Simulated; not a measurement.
## BeTe: what symmetry allows forces and stress to be

```
CELL_PARAMETERS angstrom
0.00000 2.77000 2.77000
2.77000 0.00000 2.77000
2.77000 2.77000 0.00000
ATOMIC_POSITIONS crystal
Be 0.00000 0.00000 0.00000
Te 0.77708 0.72292 0.77708
```

Theory: DFT PBE, scalar-relativistic, plane waves, PAW.

Settings: cutoff 420 eV, Γ-centred mesh 8×8×8 on the computed 2-atom cell, Gaussian smearing of 0.02 eV; no spin polarisation.

This distorted cell has space group Imm2, with 4 operations.

Problem. Without a calculation: in which directions can each atom feel a force?

Solution. A force must be left unchanged by every operation that keeps its atom in place, so it lies in the space that those operations leave fixed. Atoms that the group maps onto each other feel forces of one size.
```tsv
atom	site symmetry	operations at the site	equivalent to atom	allowed force (Cartesian)
Be1	mm2	4	1	along (0.00, 1.00, 0.00)
Te2	mm2	4	2	along (0.00, 1.00, 0.00)
```

That leaves 2 independent force components of 6, tied by 1 condition that the forces sum to zero, so 1 remains. A relaxation in this cell that keeps the symmetry moves the atoms in these directions alone.

Problem. And the stress tensor?

Solution. It must be invariant under the point group, which leaves 3 independent components: yz, xy vanish; xx = zz.

Problem. Do the computed values obey this?

Solution. Yes. Forces (eV/Å):
```
Be1  0.000  1.124  0.000
Te2  0.000 -1.124  0.000
```

Stress (GPa, compression positive, xx yy zz yz xz xy): 5.14 4.46 5.14 0.00 3.42 0.00. The program imposes the same operations on density, forces and stress, so this confirms the analysis and is no independent test of the calculation.

The PBE single point behind this (2 atoms in its input) needed 13 s of wall time on one thread (processor not recorded). The command was `dft run input.yaml --threads 1 --pin off --max-ram 1331MiB --backend cpu --events-out ev --progress --plain --runs-dir out`. The program was a development build.
